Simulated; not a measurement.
A crystal relaxed with r2SCAN+rVV10 has space group R-3:H (No. 148) and a = 6.383 Å, c = 17.501 Å.

| atom | site | x | y | z |
| --- | --- | --- | --- | --- |
| Xx | 3a | 0.0000 | 0.0000 | 0.0000 |
| Br | 18f | 0.0035 | 0.3163 | 0.0810 |

r2SCAN gives a direct gap of 0.97 eV at Γ. The lowest empty level at L lies only 33 meV higher, so the place of the conduction bottom isn't settled. With HSE06 the gap is 1.45 eV and direct, at Γ. The lowest empty level at L lies only 37 meV higher, so the place of the conduction bottom isn't settled. Meshes: r2SCAN 6×6×6, HSE06 4×4×4.

Question: Which element is Xx?
A. Mo
B. Cr
C. W

Answer: C. Xx is W: a 7-atom cell of WBr6 (R-3) from a materials database. W is surrounded by 6 Br at 2.46 Å; Br is surrounded by 1 W at 2.46 Å.

The values are computed, spin-unpolarised, and not measurements.

Spin-orbit coupling is left out, which matters wherever the heavy atoms make up the band edges.

Time and hardware: 6 timed runs behind this (inputs of 7 atoms) needed 10 s to 3.1 min of wall time each (median 33 s), on 4 threads of Arm Neoverse V1. The hosts were shared, and the program was a development build.
